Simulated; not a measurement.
# SrHg: frozen-core PAW against all-electron methods

```yaml
crystal:
  lattice:
    - [3.96300, 0.00000, 0.00000]
    - [0.00000, 3.96300, 0.00000]
    - [0.00000, 0.00000, 3.96300]
  atoms:
    - { symbol: Sr, position: [0.50000, 0.50000, 0.50000] }
    - { symbol: Hg, position: [0.00000, 0.00000, 0.00000] }
```

Atom numbers follow the list: Sr1, Hg2.

The conventional cell has a = 3.963 Å, b = 3.963 Å, c = 3.963 Å, α = 90.00°, β = 90.00°, γ = 90.00°. Around Sr (atom 1) lie 8 Hg at 3.43 Å. Around Hg (atom 2) lie 8 Sr at 3.43 Å.

The cell is the one relaxed in the Materials Project (mp-542), not relaxed further here; entries there can be hypothetical.

No spin–orbit coupling, which matters for the heavy atoms here.

Levels of theory: DFT, LDA, PAW with the program's default frozen-core files, scalar-relativistic; DFT, LDA, all-electron LAPW, scalar-relativistic.

For PAW: a Γ-centred 9×9×9 k mesh, Fermi–Dirac smearing of 0.05 eV, cutoff 420 eV, no spin polarisation; the PAW files were made with PBE, and the program remakes their frozen cores for this functional. LAPW targets a basis error of 1 meV/atom. The runs share mesh, smearing and spin set-up. Plane-wave (PAW) pressures include the program's estimate of the Pulay term.

Stress and pressure are positive in compression.

Levels count from the Fermi level.

```json
{"quantity": "pressure (GPa)", "PAW": "-2.81", "LAPW": "-2.81"}
{"quantity": "highest filled level at M (eV)", "PAW": "-0.017", "LAPW": "-0.017"}
{"quantity": "lowest empty level at M (eV)", "PAW": "1.472", "LAPW": "1.472"}
{"quantity": "highest filled level at Γ (eV)", "PAW": "-6.842", "LAPW": "-6.842"}
{"quantity": "lowest empty level at Γ (eV)", "PAW": "1.565", "LAPW": "1.565"}
```

PAW's pressure differs from the LAPW value by about 0.01 GPa or less.

Of two timed runs behind this (inputs of 2 atoms), the shorter took 6.1 s of wall time and the longer 14 s, on one thread (processor not recorded). Launch command: `dft run input.yaml --threads 1 --pin off --max-ram 2048MiB --backend cpu --events-out ev --progress --plain --runs-dir out`. The program was a development build.
